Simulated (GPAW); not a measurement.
# LiHg in GPAW: convergence with plane-wave cutoff (eV)

The system is LiHg.

```
Hg Li
1.0
     3.28700    0.00000    0.00000
     0.00000    3.28700    0.00000
     0.00000    0.00000    3.28700
Hg Li
1 1
Direct
  0.50000 0.50000 0.50000
  0.00000 0.00000 0.00000
```

```yaml
Program: GPAW 26.7.0
Task: convergence study
Functional: PBE
Potentials_or_basis: GPAW PAW data sets (gpaw-data 1.2.1)
Cutoff: 300 eV
Basis: pw
k_mesh: 8 × 8 × 8
Occupations: fermi-dirac, width 0.05 eV
Spin: no spin polarisation
```

These are the settings of the first run; the series varies plane-wave cutoff (eV), with any setting tied to it.

Hardware: 1 thread of Arm Neoverse V2, on a shared host.

```tsv
plane-wave cutoff (eV)	energy less the tightest run, at zero smearing (meV/atom)	pressure (GPa)	SCF cycles	CPU time (s)	peak memory (GiB)
300	306.36	-8.17	10	4.5	0.12
350	103.53	-3.02	10	5.2	0.13
400	28.00	0.37	10	5.3	0.13
500	2.17	2.13	10	8.6	0.14
600	0.84	2.22	10	8.4	0.15
700	0.31	2.23	10	13	0.15
800	0.10	2.24	10	15	0.16
1000	0.00	2.24	10	17	0.18
1200	0.00	2.24	10	24	0.2
```

Against the tightest run, the energy stays within 1 meV/atom from 600 on; the pressure stays within 0.1 GPa from 600 on. The tightest run that finished is the yardstick and may itself not be fully converged.

Spin-orbit coupling is left out, which matters for the levels of Hg.
